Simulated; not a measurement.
# Which functional gives which lattice for LiCu2P2?

Starting cell:

```
CELL_PARAMETERS angstrom
-1.94038 1.94038 4.79035
1.94038 -1.94038 4.79035
1.94038 1.94038 -4.79035
ATOMIC_POSITIONS crystal
Li 0.00000 0.00000 0.00000
Cu 0.75000 0.25000 0.50000
Cu 0.25000 0.75000 0.50000
P 0.38761 0.38761 0.00000
P 0.61239 0.61239 0.00000
```

Plane waves and PAW, scalar-relativistic (no spin–orbit coupling), 8×8×8 k-mesh. No spin polarisation. In the setting of the table the starting cell (space group I4/mmm) has 5.521 × 5.521 × 5.521 Å, angles 138.8 / 138.8 / 59.6°. Each functional was followed to zero pressure with shape and atoms relaxed, then fitted over four more volumes within ±4 % of it.

Q: What cell, stiffness and gap does each give?

A: 
| functional | V0 (Å³/atom) | cell | B0 (GPa) | B′ from the pressures | gap on the mesh | cutoff (eV) |
| --- | --- | --- | --- | --- | --- | --- |
| RPBE | 14.89 | 5.568 × 5.568 × 5.568 Å, angles 138.7 / 138.7 / 59.8° | 83 | 4.6 | zero (metallic on this mesh) | 420 |
| revPBE + D3(BJ) | 13.32 | 5.425 × 5.425 × 5.425 Å, angles 139.6 / 139.6 / 58.5° | 109 | 4.5 | zero (metallic on this mesh) | 420 |
| LDA | 13.48 | 5.414 × 5.414 × 5.414 Å, angles 139.1 / 139.1 / 59.2° | 110 | 4.6 | zero (metallic on this mesh) | 420 |

The volumes span 11.8 %, from revPBE + D3(BJ) to RPBE. The stiffness doesn't follow the volume steadily: stiffest LDA (110 GPa at 13.48 Å³/atom), softest RPBE (83 GPa at 14.89 Å³/atom), yet LDA is stiffer than revPBE + D3(BJ) in a larger cell (110 against 109 GPa).

Points behind the fit for LDA:

| V (Å³/atom) | E − Emin (meV/atom) | P (GPa) |
| --- | --- | --- |
| 12.941 | 8.03 | 4.93 |
| 13.211 | 1.95 | 2.35 |
| 13.480 | 0.00 | 0.03 |
| 13.750 | 1.75 | -2.04 |
| 14.020 | 6.81 | -3.89 |

Timing: 18 of the runs behind this (inputs of 5 atoms) took 5.8 to 8.7 s of wall time each (median 6.5 s), on 4 threads of Arm Neoverse V2. Among them: LDA fixed-volume relaxation (6 runs), 5.8 to 7.8 s each; RPBE fixed-volume relaxation (6 runs), 6.5 to 8.7 s each. Launch command: `dft run input.yaml --threads 4 --pin off --max-ram 8192MiB --backend cpu --events-out ev --progress --plain --runs-dir out`. The times give a sense of scale, and aren't a controlled comparison. The hosts were shared, and the program was a development build.
